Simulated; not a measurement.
## Stiffness of compounds in space group Fm-3m

These are results of DFT, PBE, all-electron LAPW, scalar-relativistic, not measurements.

All compounds have space group Fm-3m with 2 atoms in the primitive cell. V0, B0 and B0′ come from third-order Birch–Murnaghan fits to pressures at five volumes, with shape and internal coordinates held; prototypes and MP cells needn't be known phases. Spin-polarised runs start from parallel moments; other orders may lie lower.

Semilocal functionals without U often leave such compounds metallic or with too small a gap, and the real magnetic order may differ.

Where the f shell is localised, expect the real compound to differ from this run without U.

No spin–orbit coupling, which matters for the heavy atoms here.

AgBr: Ag 4a (0.000 0.000 0.000), Br 4b (0.500 0.000 0.000); rocksalt type, relaxed by us; 13×13×13 mesh, smearing 0.03 eV; no spin
CoO: Co 4a (0.000 0.000 0.000), O 4b (0.500 0.000 0.000); rocksalt type, relaxed by us; 13×13×13 mesh, smearing 0.08 eV; polarised, ending at 2.9 μB
EuS: Eu 4a (0.000 0.000 0.000), S 4b (0.500 0.000 0.000); rocksalt type, relaxed by us; 10×10×10 mesh, smearing 0.08 eV; polarised, ending at 7.0 μB
BP: B 4a (0.000 0.000 0.000), P 4b (0.500 0.000 0.000); rocksalt type, relaxed by us; 16×16×16 mesh, smearing 0.05 eV; no spin
MgSe: Mg 4a (0.000 0.000 0.000), Se 4b (0.500 0.000 0.000); rocksalt type, relaxed by us; 11×11×11 mesh, smearing 0.03 eV; no spin
CrN: Cr 4a (0.000 0.000 0.000), N 4b (0.500 0.000 0.000); COD 1010974, reported; 14×14×14 mesh, smearing 0.05 eV; polarised, ending at 2.5 μB

(1) Order the compounds by bulk modulus, lowest first.
A. MgSe
B. EuS
C. AgBr
D. CoO
E. CrN
F. BP

Answers

(1) C (39 GPa), B (52 GPa), A (61 GPa), F (163 GPa), D (166 GPa), E (192 GPa).

Timing: 30 timed runs behind this (inputs of 2 atoms) took 5 to 81 s of wall time each (median 39 s), on one thread of Intel Xeon 6975P-C (Granite Rapids), where recorded. Launch command of the longest: `dft run input.yaml --threads 1 --pin off --max-ram 3072MiB --backend cpu --events-out ev --progress --plain --runs-dir out`. Some hosts were shared, and the program was a development build.
